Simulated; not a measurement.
A run of the program is set up as follows.

input.yaml

```yaml
crystal:
  lattice:
    - [2.933391, 0.0, 0.0]
    - [0.0, 4.669568, 0.0]
    - [0.0, 0.0, 5.148822]
  atoms:
    - { symbol: Fe, position: [0.0, 0.0, 0.158813], spin: 4.5 }
    - { symbol: Mg, position: [0.0, 0.5, 0.857841] }
    - { symbol: Mg, position: [0.5, 0.5, 0.320174] }
    - { symbol: Mg, position: [0.5, 0.0, 0.663173] }
hamiltonian:
  xc: pbe
  pseudopotentials: { kind: paw }
magnetization:
  spin_polarized: true
kpoints:
  mp_grid: { grid: [9, 6, 5] }
scf:
  occupations: { method: fermi_dirac, width: 0.05 }
output:
  forces: true
  stress: true
  eigenvalues: true
```

Potentials or basis: built-in PAW.

Run with:

```sh
$ dft run input.yaml --threads 2 --pin off --max-ram 5120MiB --backend cpu --events-out ev --progress --plain --runs-dir out
```

(1) Estimate the absolute moment.

(2) What does it give for the pressure?

Results:

(1) 2.90 μB per cell.

(2) 3.1 GPa.

Run time: the PBE single point behind this (4 atoms in its input) took 16 s of wall time on 2 threads of Arm Neoverse V2, with a peak memory of 0.5 GiB. The host was shared with other jobs. The program was a development build.
